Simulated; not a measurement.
# MnGe (P2_13): notebook

Runs on MnGe. Level: PBEsol. Tasks: single point.

Everything below comes from runs of the program. Logs are shortened: lines on timing, memory, paths and dates and some standing lists are left out, and cuts for length are marked.

### Step 1. Starting point

Symmetry: P2_13, No. 198, cubic system. The conventional cell has a = 4.725 Å, b = 4.725 Å, c = 4.725 Å, α = 90.00°, β = 90.00°, γ = 90.00°. Around Ge (site symmetry 3) lie 7 Mn at 2.41 to 2.65 Å. Around Mn (site symmetry 3) lie 7 Ge at 2.41 to 2.65 Å.

The cell is a database's computed one.

### Step 2. Single point, PBEsol, collinear spin, program default start

Input file input.yaml:

```yaml
crystal:
  lattice:
    - [4.72500306, 0.0, 0.0]
    - [0.0, 4.72500306, 0.0]
    - [0.0, 0.0, 4.72500306]
  atoms:
    - { symbol: Ge, position: [0.15763663, 0.15763663, 0.15763663] }
    - { symbol: Ge, position: [0.65763663, 0.34236337, 0.84236337] }
    - { symbol: Ge, position: [0.84236337, 0.65763663, 0.34236337] }
    - { symbol: Ge, position: [0.34236337, 0.84236337, 0.65763663] }
    - { symbol: Mn, position: [0.86288818, 0.86288818, 0.86288818] }
    - { symbol: Mn, position: [0.36288818, 0.63711182, 0.13711182] }
    - { symbol: Mn, position: [0.13711182, 0.36288818, 0.63711182] }
    - { symbol: Mn, position: [0.63711182, 0.13711182, 0.36288818] }
hamiltonian:
  xc: pbesol
  pseudopotentials: { kind: paw }
magnetization:
  spin_polarized: true
  initial_magnetization: 0.0
  spin_locking: { lock_magnetization: hard }
kpoints:
  mp_grid: { grid: [5, 5, 5] }
scf:
  occupations: { method: fermi_dirac, width: 0.05 }
  lower_state_search: "off"
output:
  forces: true
  stress: true
  eigenvalues: true
```

Potentials or basis: built-in PAW.

The run is started by

```
dft run input.yaml --threads 4 --pin off --max-ram 11264MiB --backend cpu --events-out ev --progress --plain --runs-dir out
```

What it wrote:

```text
Warning: output.stress: scf.convergence.dr2_threshold = 1e-7 eV (the SCF's general default) is looser than the 8e-10 eV advised for a printed stress (1e-10 eV for each atom of the cell: 8). What an SCF threshold leaves in a stress goes as its square root, and in the free energy as the threshold itself, and one threshold admits the most on a small cell: of the crystals measured, under no hybrid functional and no lock of the moments, on runs that ended without the residual-converged pass, on stresses that held no estimate of that error, the worst erred by over 100 MPa in a component at 1e-7 eV an atom and by under 5 at 1e-10. Set scf.convergence.dr2_threshold to 8e-10 eV or tighter. The threshold is an SCF's pass mark: one that does not reach it within its budget of iterations ends unconverged, or closes short of it on a stop that the run arms, and scf.convergence.dr2_threshold's page says what that costs each kind of run
Warning: RAYON_NUM_THREADS=4 ignored (pool sized by the plan → 4); use --threads N
Engine: dft, x86_64-unknown-linux-gnu
Pseudopotentials: kind: paw
Pseudopotential: Ge, paw, valence charge 14, recommended cutoff 420 eV (normal), Ge.paw
Pseudopotential: Mn, paw, valence charge 15, recommended cutoff 420 eV (normal), Mn.paw
Functional definition: PBEsol
  exchange = pbesol_x
  correlation = pbesol_c
Crystal: 8 atoms, lattice volume = 105.489 Å³
Basis set: ecut = 420 eV, 2103 PW (Γ), exchange–correlation on 64×64×64 points (8 copies of the dense FFT grid, shifted against one another)
Bands: 70, of which v1, the nominal top of the filled ones, is band 58 counted from 1 (57 counted from 0)
Symmetry: 12 space group operations
Space group: P213 (ITA 198), of the structure as read, at distance tolerance 4.7e-5 Å
k-points: 11 of 125 (time reversal used)
Non-local potential: Ge, projectors of the file, l = 0: 2, l = 1: 2, l = 2: 3, l = 3: 1
Non-local potential: Mn, projectors of the file, l = 0: 3, l = 1: 2, l = 2: 3, l = 3: 1
PAW form: soft (Blöchl's): semilocal exchange-correlation on the pseudo side does not see the compensation charge
PAW frozen core: Ge, regenerated for the run's functional, and the local potential with it (the file was generated under x = pbe(κ = 0.804, μ = 0.2195149727645171), c = pbe(β = 0.06672455060314922))
PAW frozen core: Mn, regenerated for the run's functional, and the local potential with it (the file was generated under x = pbe(κ = 0.804, μ = 0.2195149727645171), c = pbe(β = 0.06672455060314922))
PAW one-centre angular grid: Ge, 590 points (default); XC on 64 Gauss nodes
PAW one-centre angular grid: Mn, 590 points (default); XC on 64 Gauss nodes
Initial density: superposition of atomic densities (chi_scale 0.1, normalization cell, long waves kept (reshape's long-wave potential 0.00 eV rms))
Initial wavefunctions: pseudopotential atomic-orbital guess
Functional: x = pbesol(κ = 0.804, μ = 0.12345679012345678), c = pbesol(β = 0.046)
SCF iter   1: F=—  HF=-32495.360778 eV  |F-HF|=—  |Δ(HF+E_count)|=         —  Δρ=7.37e-2 (↑7.37e-2 ↓7.37e-2)  dr2=3.25e1  dr2_m=0.00e0  M=0.000 μB ∫|m|=0.000 μB  β_m=0.30  ethr=3.10e-3  ⟨swp⟩=4.4  Hψ=2298  notcnv=0  defer=2
preconditioner: auto → Kerker (q_TF=auto, 2.772 Å⁻¹)  [metal: Δε(μ)=0.025 eV  Ē_g=13.617 eV  σ=0.050 eV  W_gap=0.12  n_scr=32 (ndim 8)  ℏωp=33.1 eV  f_vac=0.000  D(μ)=12.33/eV (n_scr^D=170)]
spin=Collinear: Kerker preconditioning applied to the charge; magnetization (m = ρ↑ − ρ↓) channel mixes plain (no charge-response kernel on spin).
SCF iter   2: F=—  HF=-32491.420306 eV  |F-HF|=—  |Δ(HF+E_count)|=    3.94e0  Δρ=2.63e-2 (↑2.63e-2 ↓2.63e-2)  dr2=3.75e0  dr2_m=0.00e0  M=0.000 μB ∫|m|=0.000 μB  β_m=0.31  ethr=3.10e-3  ⟨swp⟩=3.0  Hψ=1625  notcnv=0  defer=27
SCF iter   3: F=—  HF=-32490.685797 eV  |F-HF|=—  |Δ(HF+E_count)|=   7.35e-1  Δρ=1.87e-2 (↑1.87e-2 ↓1.87e-2)  dr2=2.43e0  dr2_m=0.00e0  M=0.000 μB ∫|m|=0.000 μB  β_m=0.56  ethr=3.10e-3  ⟨swp⟩=2.1  Hψ=978  notcnv=0  defer=25
SCF iter   4: F=—  HF=-32489.822795 eV  |F-HF|=—  |Δ(HF+E_count)|=   8.63e-1  Δρ=6.46e-3 (↑6.46e-3 ↓6.46e-3)  dr2=1.44e-1  dr2_m=0.00e0  M=0.000 μB ∫|m|=0.000 μB  β_m=0.62  ethr=2.10e-3  ⟨swp⟩=2.9  Hψ=1122  notcnv=0  defer=25
SCF iter   5: F=—  HF=-32489.797840 eV  |F-HF|=—  |Δ(HF+E_count)|=   2.50e-2  Δρ=2.91e-3 (↑2.91e-3 ↓2.91e-3)  dr2=3.35e-2  dr2_m=0.00e0  M=0.000 μB ∫|m|=0.000 μB  β_m=0.68  ethr=1.24e-4  ⟨swp⟩=3.0  Hψ=1437  notcnv=0  defer=25
SCF iter   6: F=—  HF=-32489.791181 eV  |F-HF|=—  |Δ(HF+E_count)|=   6.66e-3  Δρ=1.08e-3 (↑1.08e-3 ↓1.08e-3)  dr2=4.45e-3  dr2_m=0.00e0  M=0.000 μB ∫|m|=0.000 μB  β_m=0.84  ethr=2.89e-5  ⟨swp⟩=2.0  Hψ=1012  notcnv=0  defer=25
SCF iter   7: F=—  HF=-32489.791127 eV  |F-HF|=—  |Δ(HF+E_count)|=   5.44e-5  Δρ=3.45e-4 (↑3.45e-4 ↓3.45e-4)  dr2=3.41e-4  dr2_m=0.00e0  M=0.000 μB ∫|m|=0.000 μB  β_m=0.86  ethr=3.84e-6  ⟨swp⟩=2.0  Hψ=858  notcnv=0  defer=25
SCF iter   8: F=—  HF=-32489.791079 eV  |F-HF|=—  |Δ(HF+E_count)|=   4.75e-5  Δρ=7.06e-5 (↑7.06e-5 ↓7.06e-5)  dr2=1.83e-5  dr2_m=0.00e0  M=0.000 μB ∫|m|=0.000 μB  β_m=0.93  ethr=2.94e-7  ⟨swp⟩=2.0  Hψ=916  notcnv=0  defer=25
SCF iter   9: F=—  HF=-32489.791086 eV  |F-HF|=—  |Δ(HF+E_count)|=   7.14e-6  Δρ=3.77e-5 (↑3.77e-5 ↓3.77e-5)  dr2=4.27e-6  dr2_m=0.00e0  M=0.000 μB ∫|m|=0.000 μB  β_m=0.93  ethr=1.58e-8  ⟨swp⟩=2.1  Hψ=1223  notcnv=0  defer=25
SCF iter  10: F=-32489.791086 eV  HF=-32489.791086 eV  |F-HF|=2.81e-8  |Δ(HF+E_count)|=   7.09e-7  Δρ=3.32e-6 (↑3.32e-6 ↓3.32e-6)  dr2=3.60e-8  dr2_m=0.00e0  M=0.000 μB ∫|m|=0.000 μB  ethr=8.62e-11  ⟨swp⟩=9.0  Hψ=3356  notcnv=0
SCF 1 converged in 10 iterations: F = -32489.791086 eV  dr2 = 3.60e-8
SCF converged after 10 iterations
Stability checked in part: among states of this total moment the steps that led to this state did not find it unstable. No probe was made; neither looks for a lower state of another moment (fixed_total_moment; see scf.lower_state_search)
Magnetization: 0.0000 μB (58.0000 up, 58.0000 down)
Absolute magnetization: 0.0000 μB (∫|ρ↑−ρ↓|)
Spin contamination: 0.0000 ħ² per cell (⟨S²⟩ above its minimum at these occupations)
Per-site moments (μB) at R_I (Å): [(0.0, 0.9950346497295419), (0.0, 0.995034649729542), (0.0, 0.995034649729542), (0.0, 0.995034649729542), (0.0, 0.9950346497295419), (0.0, 0.995034649729542), (0.0, 0.995034649729542), (0.0, 0.995034649729542)]
Free energy (F): -32489.791086 eV
Harris-Foulkes:  -32489.791086 eV  (|F-HF|=2.81e-8)
Internal energy: -32489.691467 eV  (E = F + TS)
E sigma→0 (E₀):  -32489.741276 eV
Entropy (-TS):   -0.099619 eV (-12.452 meV/atom)
Fermi energy:    16.221120 (↑ 16.221120, ↓ 16.221120) eV
--- Per-component energies (eV) ---
  E_band       = -1013.864118
  E_kinetic    = 1688.991701
  E_local      = -14633.857925  (includes V_loc(G=0)·N_el)
  E_nonlocal   = 2648.337370
  E_hartree    = 6291.714959
  E_xc         = -760.458007
  E_vxc        = -851.572910  (∫ρ·V_xc dr)
  E_paw        = -12999.403492  (= ΣΔE_a)
  E_vpaw       = -2449.195984  (= ΣTr[D̂ρ^β])
  E_aug_tail   = 0.001179  (compensation charges beyond the density's cutoff)
  E_ewald      = -14729.367597
  E_core_change = 4.350346  (= ΣΔE_core)
  E_smearing   = -0.099619  (= −TS)
  E_closure    = 0.000000  (closes the sum)
  Σ components = -32489.791086   (vs F -32489.791086, Δ=0.00e0)
--- Forces (eV/Å), atoms counted from 1 ---
  atom   1  Ge    -0.04011929    -0.04011929    -0.04011929
  atom   2  Ge    -0.04011929     0.04011929     0.04011929
  atom   3  Ge     0.04011929    -0.04011929     0.04011929
  atom   4  Ge     0.04011929     0.04011929    -0.04011929
  atom   5  Mn     0.20048202     0.20048202     0.20048202
  atom   6  Mn     0.20048202    -0.20048202    -0.20048202
  atom   7  Mn    -0.20048202     0.20048202    -0.20048202
  atom   8  Mn    -0.20048202    -0.20048202     0.20048202
  max |Σ_I F_I| component: 1.39e-16 eV/Å
--- Stress (GPa, compression-positive) ---
      -12.588210       0.000000      -0.000000
        0.000000     -12.588210       0.000000
       -0.000000       0.000000     -12.588210
  P = ⅓ Tr σ = -12.5882 GPa (-125.882 kbar)
--- Band table (eV; the first three rows and the last of 22) ---
  k-point 0 ↑: bands = ["-62.4228", "-62.4078", "-62.4078", "-62.4078", "-31.3575", "-31.3575", "-31.3575", "-31.3416", "-31.3416", "-31.3416", "-31.3096", "-31.3096", "-31.2832", "-31.2832", "-31.2832", "-31.2814", "-8.1485", "-8.1485", "-8.1485", "-8.1149", "-8.1149", "-8.1149", "-8.0956", "-8.0956", "-8.0956", "-8.0751", "-8.0751", "-8.0715", "-8.0502", "-8.0502", "-8.0502", "-8.0408", "-8.0408", "-8.0266", "-8.0266", "-8.0266", "3.3213", "8.0005", "8.0005", "8.0005", "11.6981", "11.6981", "11.6981", "13.2448", "13.2448", "13.2448", "13.8316", "14.0458", "14.0458", "14.3849", "14.3849", "14.3849", "14.9148", "14.9148", "14.9148", "16.3909", "16.3909", "16.3909", "16.4834", "16.4834", "17.1309", "17.1309", "17.1309", "18.6380", "18.6380", "18.6380", "19.7349", "19.7349", "20.3433", "20.3433"]
  k-point 1 ↑: bands = ["-62.4217", "-62.4108", "-62.4075", "-62.4062", "-31.3681", "-31.3617", "-31.3523", "-31.3451", "-31.3411", "-31.3268", "-31.3081", "-31.3053", "-31.2873", "-31.2845", "-31.2841", "-31.2834", "-8.1506", "-8.1472", "-8.1470", "-8.1193", "-8.1108", "-8.1089", "-8.0991", "-8.0980", "-8.0862", "-8.0820", "-8.0764", "-8.0650", "-8.0603", "-8.0568", "-8.0468", "-8.0462", "-8.0410", "-8.0348", "-8.0188", "-8.0162", "3.5834", "6.8535", "8.1622", "8.7438", "11.0900", "11.8587", "12.2554", "12.6192", "12.6834", "13.6640", "14.0929", "14.1127", "14.3114", "14.3774", "14.4595", "14.4601", "14.8170", "14.8527", "15.1567", "16.0924", "16.2360", "16.4128", "16.4957", "16.6040", "16.9280", "17.0399", "17.5831", "18.2060", "18.4399", "18.7832", "18.9536", "19.9468", "20.5701", "20.6057"]
  k-point 2 ↑: bands = ["-62.4188", "-62.4148", "-62.4067", "-62.4060", "-31.3720", "-31.3688", "-31.3547", "-31.3513", "-31.3244", "-31.3109", "-31.3106", "-31.3000", "-31.2923", "-31.2883", "-31.2879", "-31.2872", "-8.1484", "-8.1452", "-8.1428", "-8.1324", "-8.1075", "-8.1010", "-8.1009", "-8.0947", "-8.0855", "-8.0792", "-8.0774", "-8.0694", "-8.0665", "-8.0581", "-8.0511", "-8.0465", "-8.0448", "-8.0424", "-8.0101", "-8.0091", "4.3437", "5.5081", "8.5866", "8.9706", "11.0821", "11.7295", "11.9297", "12.1026", "13.3729", "13.4473", "13.9383", "14.1320", "14.3548", "14.4752", "14.4802", "14.5341", "14.7760", "15.0798", "15.3798", "15.7351", "16.2013", "16.2821", "16.5505", "16.5867", "16.7946", "16.8354", "17.9332", "18.0893", "18.1275", "18.3488", "19.6856", "20.3342", "20.8201", "20.9237"]
  k-point 10 ↓: bands = ["-62.4139", "-62.4131", "-62.4099", "-62.4093", "-31.3714", "-31.3693", "-31.3592", "-31.3561", "-31.3240", "-31.3151", "-31.3084", "-31.2981", "-31.2938", "-31.2875", "-31.2868", "-31.2803", "-8.1388", "-8.1372", "-8.1320", "-8.1291", "-8.1188", "-8.1172", "-8.1162", "-8.1129", "-8.0736", "-8.0691", "-8.0656", "-8.0645", "-8.0611", "-8.0607", "-8.0555", "-8.0522", "-8.0362", "-8.0300", "-8.0271", "-8.0214", "6.0654", "6.5147", "7.1350", "7.4919", "9.9529", "10.2814", "11.1096", "11.4345", "13.8474", "14.0025", "14.1686", "14.1722", "14.3954", "14.4155", "14.5331", "14.6014", "15.5492", "15.7567", "15.8550", "15.9641", "16.0398", "16.0446", "16.1361", "16.1716", "16.8594", "16.9004", "17.2358", "17.3169", "19.3017", "19.6794", "20.5868", "21.5500", "21.5777", "21.5805"]
```

Run time: 1.4 s. Hardware: 4 threads of Intel Xeon 6975P-C (Granite Rapids), shared host; peak memory 0.54 GiB.

Results:

| Quantity | Value |
| --- | --- |
| Free energy | -32489.7911 eV |
| Pressure | -12.6 GPa |
| Largest force | 0.347 eV/Å |
| Net moment | 0.00 μB per cell |
| Absolute moment | 0.00 μB per cell |

Forces on the atoms (eV/Å):
```
Ge  -0.040 -0.040 -0.040
Ge  -0.040  0.040  0.040
Ge   0.040 -0.040  0.040
Ge   0.040  0.040 -0.040
Mn   0.200  0.200  0.200
Mn   0.200 -0.200 -0.200
Mn  -0.200  0.200 -0.200
Mn  -0.200 -0.200  0.200
```

Caveat: the total moment is fixed, so each spin has its own Fermi level; the PAW data sets come from PBE, with cores solved anew for the run's functional, which leaves a small shift of forces and pressure; the thresholds are loose for stress.

### Step 3. Single point, PBEsol, collinear spin, ferromagnetic start

Input file input.yaml:

```yaml
crystal:
  lattice:
    - [4.72500306, 0.0, 0.0]
    - [0.0, 4.72500306, 0.0]
    - [0.0, 0.0, 4.72500306]
  atoms:
    - { symbol: Ge, position: [0.15763663, 0.15763663, 0.15763663] }
    - { symbol: Ge, position: [0.65763663, 0.34236337, 0.84236337] }
    - { symbol: Ge, position: [0.84236337, 0.65763663, 0.34236337] }
    - { symbol: Ge, position: [0.34236337, 0.84236337, 0.65763663] }
    - { symbol: Mn, position: [0.86288818, 0.86288818, 0.86288818], spin: 1.0 }
    - { symbol: Mn, position: [0.36288818, 0.63711182, 0.13711182], spin: 1.0 }
    - { symbol: Mn, position: [0.13711182, 0.36288818, 0.63711182], spin: 1.0 }
    - { symbol: Mn, position: [0.63711182, 0.13711182, 0.36288818], spin: 1.0 }
hamiltonian:
  xc: pbesol
  pseudopotentials: { kind: paw }
magnetization:
  spin_polarized: true
  initial_magnetization: 4.0
  spin_locking: { lock_magnetization: hard }
kpoints:
  mp_grid: { grid: [5, 5, 5] }
scf:
  occupations: { method: fermi_dirac, width: 0.05 }
  lower_state_search: "off"
output:
  forces: true
  stress: true
  eigenvalues: true
  write_density: true
  write_potential: true
  elf: true
  volumetric_format: npy
```

Potentials or basis: built-in PAW.

The run is started by

```
dft run input.yaml --threads 4 --pin off --max-ram 11264MiB --backend cpu --events-out ev --progress --plain --runs-dir out
```

Wall time 3 s (4 threads of Intel Xeon 6975P-C (Granite Rapids), shared host); peak memory 0.59 GiB.

It converged, with:

```
Free energy     : -32490.1738 eV
Pressure        : -10.5 GPa
Largest force   : 0.361 eV/Å
Net moment      : 4.00 μB per cell
Absolute moment : 4.85 μB per cell
Site moments    : Ge -0.05; Mn +1.06 μB
```

Forces on the atoms (eV/Å):
```
Ge  -0.018 -0.018 -0.018
Ge  -0.018  0.018  0.018
Ge   0.018 -0.018  0.018
Ge   0.018  0.018 -0.018
Mn   0.208  0.208  0.208
Mn   0.208 -0.208 -0.208
Mn  -0.208  0.208 -0.208
Mn  -0.208 -0.208  0.208
```

Caveat: the total moment is fixed, so each spin has its own Fermi level; the PAW data sets come from PBE, with cores solved anew for the run's functional, which leaves a small shift of forces and pressure; the thresholds are loose for stress.

### Step 4. Single point, PBEsol, collinear spin, ferromagnetic start

Input file input.yaml:

```yaml
crystal:
  lattice:
    - [4.72500306, 0.0, 0.0]
    - [0.0, 4.72500306, 0.0]
    - [0.0, 0.0, 4.72500306]
  atoms:
    - { symbol: Ge, position: [0.15763663, 0.15763663, 0.15763663] }
    - { symbol: Ge, position: [0.65763663, 0.34236337, 0.84236337] }
    - { symbol: Ge, position: [0.84236337, 0.65763663, 0.34236337] }
    - { symbol: Ge, position: [0.34236337, 0.84236337, 0.65763663] }
    - { symbol: Mn, position: [0.86288818, 0.86288818, 0.86288818], spin: 2.0 }
    - { symbol: Mn, position: [0.36288818, 0.63711182, 0.13711182], spin: 2.0 }
    - { symbol: Mn, position: [0.13711182, 0.36288818, 0.63711182], spin: 2.0 }
    - { symbol: Mn, position: [0.63711182, 0.13711182, 0.36288818], spin: 2.0 }
hamiltonian:
  xc: pbesol
  pseudopotentials: { kind: paw }
magnetization:
  spin_polarized: true
  initial_magnetization: 8.0
  spin_locking: { lock_magnetization: hard }
kpoints:
  mp_grid: { grid: [5, 5, 5] }
scf:
  occupations: { method: fermi_dirac, width: 0.05 }
  lower_state_search: "off"
output:
  forces: true
  stress: true
  eigenvalues: true
```

The run is started by

```
dft run input.yaml --threads 4 --pin off --max-ram 11264MiB --backend cpu --events-out ev --progress --plain --runs-dir out
```

Wall time 2.5 s (4 threads of Intel Xeon 6975P-C (Granite Rapids), shared host); peak memory 0.59 GiB.

It converged, with:

```
Free energy     : -32490.3894 eV
Pressure        : -3.6 GPa
Largest force   : 0.070 eV/Å
Net moment      : 8.00 μB per cell
Absolute moment : 9.34 μB per cell
Site moments    : Ge -0.09; Mn +2.07 μB
```

Forces on the atoms (eV/Å):
```
Ge  -0.041 -0.041 -0.041
Ge  -0.041  0.041  0.041
Ge   0.041 -0.041  0.041
Ge   0.041  0.041 -0.041
Mn   0.020  0.020  0.020
Mn   0.020 -0.020 -0.020
Mn  -0.020  0.020 -0.020
Mn  -0.020 -0.020  0.020
```

Caveat: the total moment is fixed, so each spin has its own Fermi level; the PAW data sets come from PBE, with cores solved anew for the run's functional, which leaves a small shift of forces and pressure; the thresholds are loose for stress.

### Step 5. The runs side by side

```csv
spin,fixed moment (μB),pressure (GPa),moment (μB),largest force (eV/Å)
"collinear, program default start",0.0,-12.6,0.00,0.35
"collinear, ferromagnetic start",4.0,-10.5,4.00,0.36
"collinear, ferromagnetic start",8.0,-3.6,8.00,0.07
```

Alike in all rows: task single point; level PBEsol; potentials or basis built-in PAW; cell as given; k mesh 5 × 5 × 5; cutoff (eV) 420; smearing fermi-dirac 0.05 eV.

Caveats: the total moment is fixed, so each spin has its own Fermi level; the PAW data sets come from PBE, with cores solved anew for the run's functional, which leaves a small shift of forces and pressure; the thresholds are loose for stress.

Total energies depend on the potentials used, so only differences within one code and one set of settings carry meaning.
